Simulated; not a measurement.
# ZrS (Fm-3m): settings compared, part 2 of 3

The steps go on from the part before.

### Step 3. Relaxation of cell and atoms, PBEsol+D3(BJ)

input.yaml

```yaml
crystal:
  lattice:
    - [0.0, 2.625, 2.625]
    - [2.625, 0.0, 2.625]
    - [2.625, 2.625, 0.0]
  atoms:
    - { symbol: Zr, position: [0.0, 0.0, 0.0] }
    - { symbol: S, position: [0.5, 0.5, 0.5] }
kpoints:
  mp_grid: { grid: [9, 9, 9] }
scf:
  occupations: { method: fermi_dirac, width: 0.05 }
hamiltonian:
  xc: pbesol
  dispersion: d3bj
  pseudopotentials: { kind: all_electron, lapw: { basis_error: 0.001 } }
output:
  forces: true
  stress: true
relax:
  f_tol: 0.01
  max_steps: 60
  cell: {}
```

Potentials or basis: all-electron LAPW, scalar-relativistic.

Launch:

```
> dft run input.yaml --threads 1 --pin off --max-ram 3072MiB --backend cpu --events-out ev --progress --plain --runs-dir out
```

Log:

```text
Warning: RAYON_NUM_THREADS=1 ignored (pool sized by the plan → 1); use --threads N
The last accepted step is kept in <dir> (removed where the run ends without a failure and the disk answers)
LAPW: plane waves up to 7.662 Å⁻¹, error target 1.0e-3 eV per atom; small_component_spin mean_spin; S in spheres of 1.151 Å, 14 of its electrons in bands, Dirac shells []; Zr in spheres of 1.395 Å, 28 of its electrons in bands, Dirac shells [] (how accurate: hamiltonian.pseudopotentials.lapw.basis_error, Limitations)
Engine: dft, aarch64-unknown-linux-gnu
Pseudopotentials: kind: all_electron
Pseudopotential: Zr, LAPW, valence charge 28, lapw/all_electron/scalar/gaussian/Zr, Koelling and Harmon's equation, gaussian nucleus
Pseudopotential: S, LAPW, valence charge 14, lapw/all_electron/scalar/gaussian/S, Koelling and Harmon's equation, gaussian nucleus
Functional definition: PBEsol
  exchange = pbesol_x
  correlation = pbesol_c
Crystal: 2 atoms, lattice volume = 36.176 Å³
Basis set: ecut = 223.6747079918572 eV, 283 PW (Γ), exchange–correlation at level 2
Bands: 26, of which v1, the nominal top of the filled ones, is band 21 counted from 1 (20 counted from 0)
Symmetry: 48 space group operations
Space group: Fm-3m (ITA 225), of the structure as read, at distance tolerance 3.3e-5 Å
k-points: 35 of 729
Non-local potential: Zr, projectors of the file, none
Non-local potential: S, projectors of the file, none
Initial density: superposition of atomic densities (chi_scale 0.1, normalization cell, long waves kept (reshape's long-wave potential 0.00 eV rms))
Initial wavefunctions: plane waves of lowest kinetic energy (no species holds an atomic orbital)
Functional: x = pbesol(κ = 0.804, μ = 0.12345679012345678), c = pbesol(β = 0.046)
iter 1 solved again at ethr=9.18e-4 eV; its pass at ethr=1.00e-1 eV (dr2=3.85e-1 eV) is discarded
SCF iter   1: F=—  HF=-108721.580702 eV  |F-HF|=—  |Δ(HF+E_count)|=         —  Δρ=2.42e-2  dr2=3.86e-1  ethr=9.18e-4  ⟨swp⟩=2.1  Hψ=5802  notcnv=0
preconditioner: auto → Kerker (q_TF=auto, 2.797 Å⁻¹)  [metal: Δε(μ)=0.123 eV  Ē_g=9.606 eV  σ=0.050 eV  W_gap=0.50  n_scr=14 (ndim 8)  ℏωp=19.5 eV  f_vac=0.000  D(μ)=1.41/eV (n_scr^D=14)]
SCF iter   2: F=—  HF=-108721.458725 eV  |F-HF|=—  |Δ(HF+E_count)|=   1.22e-1  Δρ=1.24e-2  dr2=1.01e-1  ethr=9.18e-4  ⟨swp⟩=2.0  Hψ=2896  notcnv=0
SCF iter   3: F=—  HF=-108721.447098 eV  |F-HF|=—  |Δ(HF+E_count)|=   1.16e-2  Δρ=7.57e-3  dr2=3.92e-2  ethr=2.40e-4  ⟨swp⟩=2.0  Hψ=2744  notcnv=0
iter 4 solved again at ethr=1.19e-6 eV; its pass at ethr=9.34e-5 eV (dr2=5.00e-4 eV) is discarded
SCF iter   4: F=—  HF=-108721.442554 eV  |F-HF|=—  |Δ(HF+E_count)|=         —  Δρ=1.45e-3  dr2=5.02e-4  ethr=1.19e-6  ⟨swp⟩=2.0  Hψ=4660  notcnv=0
the basis was enlarged: its passes take 168.3 KiB over the memory plan, 1 of 1 planned eigensolver slots
SCF iter   5: F=—  HF=-108721.441692 eV  |F-HF|=—  |Δ(HF+E_count)|=   8.62e-4  Δρ=3.99e-4  dr2=3.48e-5  ethr=1.19e-6  ⟨swp⟩=2.3  Hψ=2762  notcnv=0
SCF iter   6: F=—  HF=-108721.441696 eV  |F-HF|=—  |Δ(HF+E_count)|=   3.66e-6  Δρ=1.57e-4  dr2=1.30e-5  ethr=8.28e-8  ⟨swp⟩=2.2  Hψ=2749  notcnv=0
SCF iter   7: F=—  HF=-108721.441695 eV  |F-HF|=—  |Δ(HF+E_count)|=   1.09e-6  Δρ=5.09e-5  dr2=1.02e-6  ethr=3.10e-8  ⟨swp⟩=2.0  Hψ=2737  notcnv=0
SCF iter   8: F=—  HF=-108721.441694 eV  |F-HF|=—  |Δ(HF+E_count)|=   5.24e-7  Δρ=1.73e-5  dr2=1.61e-7  ethr=2.44e-9  ⟨swp⟩=2.0  Hψ=2737  notcnv=0
SCF iter   9: F=-108721.441694 eV  HF=-108721.441694 eV  |F-HF|=9.71e-9  |Δ(HF+E_count)|=   1.59e-8  Δρ=5.15e-6  dr2=1.53e-8  ethr=3.84e-10  ⟨swp⟩=2.0  Hψ=2737  notcnv=0
SCF 1 converged in 9 iterations: F = -108721.441694 eV  dr2 = 1.53e-8
relax step   1: F+E_penalty+E_count = -108721.44169406 eV  Δ(F+E_penalty+E_count) = +0.000e0 eV  max|allowed force component| = 1.150e-30 eV/Å  Δτ_max = 0.0000 Å  P = -10.832 GPa  Ω = 36.176 Å³  (9 SCF iters, accepted)
Crystal: 2 atoms, lattice volume = 31.595 Å³
Basis set: ecut = 244.80184278206448 eV, 283 PW (Γ), exchange–correlation at level 2
Initial density: handed on by an earlier stage of this run
Initial wavefunctions: those handed on with the density
iter 1 solved again at ethr=3.77e-6 eV; its pass at ethr=1.00e-1 eV (dr2=1.58e-3 eV) is discarded
[... 12 lines left out ...]
SCF iter   1: F=—  HF=-108721.543040 eV  |F-HF|=—  |Δ(HF+E_count)|=         —  Δρ=8.25e-4  dr2=2.75e-4  ethr=6.31e-7  ⟨swp⟩=4.3  Hψ=4956  notcnv=0
preconditioner: auto → none  [insulator: Δε(μ)=0.136 eV  Ē_g=9.728 eV  σ=0.050 eV  W_gap=0.54  n_scr=14 (ndim 8)  ℏωp=20.2 eV  f_vac=0.000  D(μ)=1.24/eV (n_scr^D=14)  ε∞_Penn≈5.3]
SCF iter   2: F=—  HF=-108721.542866 eV  |F-HF|=—  |Δ(HF+E_count)|=   1.74e-4  Δρ=2.82e-4  dr2=2.75e-5  ethr=6.31e-7  ⟨swp⟩=2.0  Hψ=2702  notcnv=0
SCF iter   3: F=—  HF=-108721.542861 eV  |F-HF|=—  |Δ(HF+E_count)|=   4.68e-6  Δρ=1.61e-4  dr2=1.07e-5  ethr=6.54e-8  ⟨swp⟩=2.8  Hψ=2780  notcnv=0
[... 13 lines left out ...]
SCF iter   4: F=-108721.543839 eV  HF=-108721.543839 eV  |F-HF|=5.82e-10  |Δ(HF+E_count)|=   2.47e-8  Δρ=3.71e-6  dr2=2.61e-9  ethr=2.97e-10  ⟨swp⟩=2.0  Hψ=2687  notcnv=0
SCF 4 converged in 4 iterations: F = -108721.543839 eV  dr2 = 2.61e-9
relax step   4: F+E_penalty+E_count = -108721.54383936 eV  Δ(F+E_penalty+E_count) = -9.811e-4 eV  max|allowed force component| = 7.149e-31 eV/Å  Δτ_max = 0.0000 Å  P = -0.110 GPa  Ω = 33.391 Å³  (4 SCF iters, accepted)
Crystal: 2 atoms, lattice volume = 33.369 Å³
Basis set: ecut = 236.04888573028592 eV, 283 PW (Γ), exchange–correlation at level 2
iter 1 solved again at ethr=3.36e-10 eV; its pass at ethr=1.00e-1 eV (dr2=1.41e-7 eV) is discarded
SCF iter   1: F=—  HF=-108721.543846 eV  |F-HF|=—  |Δ(HF+E_count)|=         —  Δρ=1.23e-5  dr2=5.36e-8  ethr=3.36e-10  ⟨swp⟩=4.9  Hψ=4845  notcnv=0
preconditioner: auto → none  [insulator: Δε(μ)=0.137 eV  Ē_g=9.771 eV  σ=0.050 eV  W_gap=0.54  n_scr=14 (ndim 8)  ℏωp=20.3 eV  f_vac=0.000  D(μ)=1.23/eV (n_scr^D=14)  ε∞_Penn≈5.3]
SCF iter   2: F=-108721.543847 eV  HF=-108721.543847 eV  |F-HF|=1.92e-9  |Δ(HF+E_count)|=   1.35e-6  Δρ=4.70e-6  dr2=5.95e-9  ethr=1.28e-10  ⟨swp⟩=2.2  Hψ=2695  notcnv=0
SCF 5 converged in 2 iterations: F = -108721.543847 eV  dr2 = 5.95e-9
relax step   5: F+E_penalty+E_count = -108721.54384729 eV  Δ(F+E_penalty+E_count) = -7.933e-6 eV  max|allowed force component| = 1.113e-30 eV/Å  Δτ_max = 0.0000 Å  P = -0.002 GPa  Ω = 33.369 Å³  (2 SCF iters, accepted)
iter 1 solved again at ethr=1.41e-11 eV; its pass at ethr=1.00e-1 eV (dr2=5.93e-9 eV) is discarded
SCF iter   1: F=—  HF=-108721.543847 eV  |F-HF|=—  |Δ(HF+E_count)|=         —  Δρ=4.73e-6  dr2=5.96e-9  ethr=1.41e-11  ⟨swp⟩=3.2  Hψ=4732  notcnv=0
SCF iter   2: F=-108721.543848 eV  HF=-108721.543848 eV  |F-HF|=8.73e-10  |Δ(HF+E_count)|=   1.37e-6  Δρ=2.64e-6  dr2=1.99e-9  ethr=1.41e-11  ⟨swp⟩=3.0  Hψ=2980  notcnv=0
SCF 6 converged in 2 iterations: F = -108721.543848 eV  dr2 = 1.99e-9
relax step   6: F+E_penalty+E_count = -108721.54384818 eV  Δ(F+E_penalty+E_count) = -8.898e-7 eV  max|allowed force component| = 6.245e-31 eV/Å  Δτ_max = 0.0000 Å  P = -0.002 GPa  Ω = 33.369 Å³  stress off target by 1.67e-3 GPa  SCF on the basis re-selected at this cell (its energy is not comparable with the rows above)  (2 SCF iters)
basis re-selected at this cell: Δ(F+E_penalty+E_count) = -8.898e-7 eV, ΔP = +0.000 GPa vs the last step (what re-selecting the basis moved, after the strain that the cell walked since its last selection, with what the two solves' SCF thresholds leave and, on support functions, any second-order correction that the steps lacked; it is no measure of the basis error at this ecutwfc). This SCF's stress stands 1.67e-3 GPa from its target on what of the cell is left free (relax.cell.stress_tol is 5.00e-2 GPa) and its largest allowed force component is 6.25e-31 eV/Å (relax.f_tol is 1.00e-2 eV/Å): within both
SCF converged after 2 iterations
Free energy (F): -108721.543848 eV
Harris-Foulkes:  -108721.543848 eV  (|F-HF|=8.73e-10)
Internal energy: -108721.533481 eV  (E = F + TS)
E sigma→0 (E₀):  -108721.538664 eV
Entropy (-TS):   -0.010367 eV (-5.184 meV/atom)
Fermi energy:    17.498053 eV
--- Per-component energies (eV) ---
  E_band       = -4494.435838
  E_kinetic    = 111980.017772
  E_xc         = -3739.592471
  E_electrostatic = -216960.919326  (all electrons and nuclei)
  E_disp       = -1.039455  (pairwise vdW)
  E_smearing   = -0.010367  (= −TS)
  E_closure    = 0.000000  (closes the sum)
  E_atoms      = -108705.247569  (free atoms, spherical and without spin; not in F)
  Σ components = -108721.543848   (vs F -108721.543848, Δ=0.00e0)
  Basis errors (estimates in eV, not in F): energy 3.7e-4 per atom: plane waves 3.4e-4 (2.0e-4 summed), levels above the bands 1.6e-25, relativity 1.3e-8, radial functions 3.2e-5, core shells 1.6e-6; eigenvalues (radial functions only) 7.9e-7; not estimated: angular momenta, meshes, grids; target (lapw.basis_error) 1.0e-3; muffin-tin radii S 1.120 Å, Zr 1.358 Å
--- Forces (eV/Å), atoms counted from 1 ---
  atom   1  Zr    -0.00000000    -0.00000000     0.00000000
  atom   2  S      0.00000000    -0.00000000     0.00000000
  max |Σ_I F_I| component: 3.53e-31 eV/Å
--- Stress (GPa, compression-positive) ---
       -0.001666      -0.000000      -0.000000
       -0.000000      -0.001666      -0.000000
       -0.000000      -0.000000      -0.001666
  P = ⅓ Tr σ = -0.0017 GPa (-0.017 kbar)
--- Relaxed structure (5 steps of the walk, 5 accepted, 1 SCFs on fresh bases) ---
  F+E_penalty+E_count = -108721.54384818 eV   max|allowed force component| = 6.245e-31 eV/Å   (the final SCF, on the basis selected at the relaxed cell)
  cell:  # Å, volume = 33.3688 Å³
    - [-8.670093976584304e-34, 2.555269845508653, 2.555269845508653]
    - [2.555269845508653, 8.654170938981507e-34, 2.555269845508653]
    - [2.555269845508653, 2.555269845508653, 1.3247967285528534e-33]
  atoms:
    - { symbol: Zr, position: [-1.9870705775421135e-35, 3.8212895721966205e-35, 6.266914898402675e-35] }
    - { symbol: S, position: [0.5, 0.5, 0.5] }
```

It took 23 s on 1 thread of Arm Neoverse V1, shared host; peak memory 0.29 GiB.

Results:

| Property | Result |
| --- | --- |
| Free energy | -108721.5438 eV |
| Relaxed volume | 16.68 Å³/atom |
| Relaxed cell | a = 3.614 Å, b = 3.614 Å, c = 3.614 Å, α = 60.00°, β = 60.00°, γ = 60.00° |
| Space group after relaxing (to 0.05 Å) | Fm-3m (No. 225) |
| Energy gained by relaxing | 51.1 meV/atom |
| Ionic steps | 6 |
| Pressure after relaxing | 0.0 GPa |

The path:
```csv
step,energy change (eV),largest force (eV/Å),volume (Å³)
1,0.0000,0.0000,36.18
2,-0.0501,0.0000,31.60
3,-0.1012,0.0000,33.63
4,-0.1021,0.0000,33.39
5,-0.1022,0.0000,33.37
6,-0.1022,0.0000,33.37
```

Final structure:
```
Zr S
1.0
     0.00000    2.55527    2.55527
     2.55527    0.00000    2.55527
     2.55527    2.55527    0.00000
Zr S
1 1
Direct
  0.00000 0.00000 0.00000
  0.50000 0.50000 0.50000
```

(Continued in part 3 of 3.)
